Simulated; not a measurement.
Crystal: TiPd.

```
Pd Ti
1.0
     2.81471    0.00000    0.00000
     0.00000    2.81471    0.00000
     0.00000    0.00000    3.86576
Pd Ti
1 1
Direct
  0.50000 0.50000 0.50000
  0.00000 0.00000 0.00000
```

The cell comes from a database or a generator and needn't be the stable form of this composition.

```yaml
Program: an electronic-structure code
Task: relaxation of cell and atoms
Functional: PBE0
Potentials_or_basis: built-in PAW
Cutoff: "420 eV (not typed: the program's choice for these potentials)"
k_mesh: 5 × 5 × 4
Occupations: fermi-dirac, width 0.05 eV
Spin: no spin polarisation
```

At the start: volume 15.31 Å³/atom.

Q: Where does the relaxation end?

A: It ends after 5 steps and the volume is 15.17 Å³/atom (-0.9 %); space group P4/mmm (No. 123, to 0.05 Å).

The path:
```csv
step,energy change (eV),largest force (eV/Å),volume (Å³)
1,0.0000,0.0000,30.63
2,-0.0010,0.0000,30.10
3,-0.0056,0.0000,30.35
4,-0.0056,0.0000,30.34
5,-0.0051,0.0000,30.34
```

Final structure:
```cif
data_structure
_symmetry_space_group_name_H-M 'P 1'
_symmetry_Int_Tables_number 1
_cell_length_a 2.7906
_cell_length_b 2.7906
_cell_length_c 3.8965
_cell_angle_alpha 90.000
_cell_angle_beta 90.000
_cell_angle_gamma 90.000
_cell_volume 30.34
loop_
_atom_site_label
_atom_site_type_symbol
_atom_site_fract_x
_atom_site_fract_y
_atom_site_fract_z
_atom_site_occupancy
Pd1 Pd 0.50000 0.50000 0.50000 1
Ti1 Ti 0.00000 0.00000 0.00000 1
```

Caveat: the k mesh is coarse (spacing up to 0.45 Å⁻¹), so the values aren't converged, least of all with exact exchange; the plane-wave basis is chosen anew once the cell has moved, so the energies of steps on either side of that aren't comparable; the PAW data sets come from PBE, with cores solved anew for the run's functional, which leaves a small shift of forces and pressure.

The PBE0 cell relaxation behind this (2 atoms in its input) took 49 s of wall time on one NVIDIA H100 GPU, with 2 threads of AMD EPYC 7R13 (Zen 3). The host was shared with other jobs. The program was a development build.
